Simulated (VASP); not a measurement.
A run of VASP 6.6.1:

Contents of POSCAR:

```
PtSe2
1.0
    3.7508620489     -0.0000000000      0.0000000000
   -1.8754310245      3.2483418167      0.0000000000
    0.0000000000      0.0000000000     35.7170000000
  Se              Pt
     8     4
Direct
     0.6666666699999979    0.3333333300000021    0.2580359747833714
     0.3333333300000021    0.6666666699999979    0.3306530985254617
     0.6666666699999979    0.3333333300000021    0.3956671747196684
     0.3333333300000021    0.6666666699999979    0.4680769232561581
     0.6666666699999979    0.3333333300000021    0.5319230767438421
     0.3333333300000021    0.6666666699999979    0.6043328252803316
     0.6666666699999979    0.3333333300000021    0.6693469014745386
     0.3333333300000021    0.6666666699999979    0.7419640252166287
     0.0000000000000000    0.0000000000000000    0.2948036457815689
     0.0000000000000000    0.0000000000000000    0.4318861377841324
     0.0000000000000000    1.0000000000000000    0.5681138622158672
     0.0000000000000000    0.0000000000000000    0.7051963542184309
```

INCAR.step1

```
PREC = Accurate
ENCUT = 600
EDIFF = 1E-8
ISMEAR = 0
SIGMA = 0.03
LREAL = F
LASPH = T
NELM = 80
ALGO = Normal
ISIF = 2
LWAVE = F
LCHARG = F
GGA = PE
IVDW = 12
LATTICE_CONSTRAINTS = .TRUE. .TRUE. .FALSE.
KPAR = 4
IBRION = 2
NSW = 40
EDIFFG = -0.002
```

File INCAR.step2:

```
PREC = Accurate
ENCUT = 600
EDIFF = 1E-8
ISMEAR = 0
SIGMA = 0.03
LREAL = F
LASPH = T
NELM = 80
ALGO = Normal
ISIF = 2
LWAVE = F
LCHARG = F
GGA = PE
IVDW = 12
LATTICE_CONSTRAINTS = .TRUE. .TRUE. .FALSE.
KPAR = 4
IBRION = 6
NFREE = 2
POTIM = 0.015
NSW = 1
```

Contents of KPOINTS:

```
regular mesh
0
Gamma
  9 9 1
```

Potentials or basis: VASP PAW PBE potentials, release 64 (Se, Pt).

Run with:

```console
$ cat potpaw_PBE.64/Se/POTCAR potpaw_PBE.64/Pt/POTCAR > POTCAR
$ cp INCAR.step1 INCAR
$ mpirun -np 4 vasp_std > vasp.out
$ cp CONTCAR POSCAR
$ cp INCAR.step2 INCAR
$ mpirun -np 4 vasp_std > vasp.out
```

Hardware: 4 MPI ranks on Intel(R) Xeon(R) Platinum 8259CL CPU @ 2.50GHz (Skylake/Cascade Lake) (shared host).

Problem. How long does it take, and how much memory?

Solution. Run time: 2.7 h on 4 MPI ranks on Intel(R) Xeon(R) Platinum 8259CL CPU @ 2.50GHz (Skylake/Cascade Lake), with other jobs on the host, peak memory 1.5 GiB a rank. Counts: scf iterations 400, k points 12, ion steps 24.
